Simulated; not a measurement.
(Na,Li) mixing in the structure of NaCl

Computed with an electronic-structure code, DFT PBEsol, scalar-relativistic, plane waves, PAW. (420 eV cutoff, 6×6×6 k-mesh, Gaussian smearing of 0.02 eV, no spin polarisation)

Reference structure (relaxed):

```yaml
crystal:
  lattice:
    - [0.00000, 2.80100, -2.80100]
    - [5.60199, 0.00000, 0.00000]
    - [-2.80100, -5.60199, -2.80100]
  atoms:
    - { symbol: Na, position: [0.00000, 0.00000, 0.00000] }
    - { symbol: Na, position: [0.33333, 0.33333, 0.66667] }
    - { symbol: Na, position: [0.66667, 0.66667, 0.33333] }
    - { symbol: Cl, position: [0.00000, 0.50000, 0.00000] }
    - { symbol: Cl, position: [0.33333, 0.83333, 0.66667] }
    - { symbol: Cl, position: [0.66667, 0.16667, 0.33333] }
```

Li takes some of the 3 Na sites (atoms counted from 1 in the order above); cell and atoms are relaxed within the symmetry of each ordered start. The mixing energy is per mixed site over the two end members in this structure and cell, which needn't be the stable phases, so a gain doesn't show that the mixture is stable. These are small ordered cells, not random alloys. Gaps are Kohn–Sham gaps over the whole zone.

Give the relaxed cell with Li on sites 1 3.

```yaml
crystal:
  lattice:
    - [0.00000, 2.60074, -2.60074]
    - [5.32938, 0.00000, 0.00000]
    - [-2.66469, -5.25117, -2.65043]
  atoms:
    - { symbol: Li, position: [0.00254, 0.00254, 0.00507] }
    - { symbol: Na, position: [0.33333, 0.33333, 0.66667] }
    - { symbol: Li, position: [0.66413, 0.66413, 0.32826] }
    - { symbol: Cl, position: [0.01396, 0.51396, 0.02792] }
    - { symbol: Cl, position: [0.33333, 0.83333, 0.66667] }
    - { symbol: Cl, position: [0.65271, 0.15271, 0.30541] }
```
Mixing energy 41.5 meV/site, space group Immm (71).

Cost: 4 runs of about 1.7 core-minutes in all, on Arm Neoverse V1 (shared hosts).